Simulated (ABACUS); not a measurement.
The system is AlRh.

```xyz
2
Lattice="2.9773 0.0000 0.0000 0.0000 2.9773 0.0000 0.0000 0.0000 2.9773" Properties=species:S:1:pos:R:3 pbc="T T T"
Rh    1.4887    1.4887    1.4887
Al    0.0000    0.0000    0.0000
```

The cell comes from a database or a generator and needn't be the stable form of this composition.

- Program: ABACUS 3.10.1
- Task: single point
- Functional: PBE
- Potentials or basis: PseudoDojo NC SR 0.4.1 PBE standard
- Cutoff: 1211 eV
- Density cutoff: 4844 eV
- Basis: plane waves
- k mesh: 9 × 9 × 9
- Occupations: fermi-dirac, width 0.05 eV
- Spin: no spin polarisation

On this cell: pressure 4.8 GPa; largest force zero by symmetry; band gap on the k mesh none (metal or under the smearing width).

The same run follows on a disturbed copy (atoms moved at random, drawn with an rms of 0.05 Å):

```
Rh Al
1.0
     2.97732    0.00000    0.00000
     0.00000    2.97732    0.00000
     0.00000    0.00000    2.97732
Rh Al
1 1
Cartesian
  1.5615 1.5565 1.5215
  -0.0215 0.0190 0.0046
```

What does the disturbed cell give?

The energy (extrapolated to zero smearing) moves by +20.3 meV/atom; pressure 5.7 GPa; largest force 0.745 eV/Å; band gap on the k mesh none (metal or under the smearing width).

Forces on the atoms (eV/Å):
```
Rh  -0.636 -0.336 -0.195
Al   0.636  0.336  0.195
```

Stress tensor (GPa, compression positive):
```
5.48 0.75 0.43
0.75 5.80 0.23
0.43 0.23 5.89
```

Cost: of two timed runs behind this (PBE single point; inputs of 2 atoms), the shorter took 5.2 s of wall time and the longer 36 s, on 4 MPI ranks of Intel Xeon Platinum 8559C (Emerald Rapids). Launch command: `OMP_NUM_THREADS=1 mpirun -np 4 abacus > log`. The hosts were shared, so the times are rough.
